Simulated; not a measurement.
# TlSbTe2: energy and pressure over a range of volumes

The task here is to estimate one member of a computed series from the others.

Program: an electronic-structure code. Level of theory: DFT PBEsol, scalar-relativistic. These are calculated values, not measurements.

### The starting structure

Symmetry: R-3m, No. 166, trigonal system. The conventional cell has a = 4.425 Å, b = 4.425 Å, c = 23.303 Å, α = 90.00°, β = 90.00°, γ = 120.00°. Tl (site symmetry -3m) is surrounded by 6 Te at 3.31 Å. Around Sb (site symmetry -3m) lie 6 Te at 3.11 Å. Te (site symmetry 3m) has 3 Sb at 3.11 Å and 3 Tl at 3.31 Å in its first shell of neighbours.

As a file:

```cif
data_structure
_symmetry_space_group_name_H-M 'R-3m:H'
_symmetry_Int_Tables_number 166
_cell_length_a 4.4250
_cell_length_b 4.4250
_cell_length_c 23.3030
_cell_angle_alpha 90.000
_cell_angle_beta 90.000
_cell_angle_gamma 120.000
_cell_volume 395.16
loop_
_atom_site_label
_atom_site_type_symbol
_atom_site_symmetry_multiplicity
_atom_site_Wyckoff_symbol
_atom_site_fract_x
_atom_site_fract_y
_atom_site_fract_z
_atom_site_occupancy
Tl1 Tl 3 a 0.00000 0.00000 0.00000 1
Sb1 Sb 3 b 0.66667 0.33333 0.83333 1
Te1 Te 6 c 0.33333 0.66667 0.90967 1
```

The file gives the conventional cell by its symmetry; the runs use the cell typed in the input.

Atoms are numbered in the order of the input: Tl1, Sb2, Te3, Te4.

Set-up of the first run:

Input file input.yaml:

```yaml
crystal:
  lattice:
    - [2.167333754, 1.2513107263, 7.6091016291]
    - [-2.167333754, 1.2513107263, 7.6091016291]
    - [0.0, -2.5026214526, 7.6091016291]
  atoms:
    - { symbol: Tl, position: [0.0, 0.0, 0.0] }
    - { symbol: Sb, position: [0.5, 0.5, 0.5] }
    - { symbol: Te, position: [0.243, 0.243, 0.243] }
    - { symbol: Te, position: [0.757, 0.757, 0.757] }
kpoints:
  mp_grid: { grid: [9, 9, 9] }
  band_path:
    path:
      - [0.0, 0.0, 0.0]
      - [0.5, 0.5, 0.5]
      - [0.8153043056, 0.1846956944, 0.5]
      - [0.5, -0.1846956944, 0.1846956944]
      - [0.5, 0.0, 0.0]
      - [0.0, 0.0, 0.0]
      - [0.3423478472, -0.3423478472, 0.0]
      - [0.6576521528, 0.0, 0.3423478472]
      - [0.5, 0.0, 0.5]
    npoints: 5
scf:
  occupations: { method: fermi_dirac, width: 0.05 }
hamiltonian:
  xc: pbesol
  pseudopotentials: { kind: all_electron, lapw: { basis_error: 0.001 } }
output:
  forces: true
  stress: true
  eigenvalues: true
```

Run with:

```bash
$ dft run input.yaml --threads 1 --pin off --max-ram 4096MiB --backend cpu --events-out ev --progress --plain --runs-dir out
```

Steps of the session up to this table: Volume × 0.94, LAPW; Volume × 0.94, PAW; Volume × 0.94, crystal datasets; Volume × 0.98, LAPW; Volume × 0.98, PAW; Volume × 0.98, crystal datasets; Volume × 1.01, LAPW; Volume × 1.01, PAW; Volume × 1.01, crystal datasets; Volume × 1.04, LAPW; Volume × 1.04, PAW; Volume × 1.04, crystal datasets.

One of the session's tables, all rows but one given; the rest of the session is left out.

It belongs to the step «The equation of state». 

```
          method  volume (Å³/atom)  largest force (eV/Å)
            LAPW            30.954                 0.085
            LAPW            32.271                 0.238
            LAPW            33.259                 0.339
            LAPW            34.247                 0.429
             PAW            30.954                 0.086
             PAW            32.271                     ?
             PAW            33.259                 0.340
             PAW            34.247                 0.430
crystal datasets            30.954                 0.085
crystal datasets            32.271                 0.238
crystal datasets            33.259                 0.339
crystal datasets            34.247                 0.429
```

**Question.** Estimate the row for PAW, 32.271.

**Answer.** largest force (eV/Å): 0.240. In the column «largest force (eV/Å)» it lies between crystal datasets, 32.271 (0.238) and LAPW, 33.259 (0.339).

Caveats from the session: Warnings in the runs' records: gradients without spin orbit, crystal datasets made.

Cost: 12 timed runs behind this (inputs of 4 atoms) took 17 s to 2.3 min of wall time each (median 27 s), on one thread of AMD EPYC 7R43 (Zen 3). The hosts were shared, so the times are rough. The program was a development build.
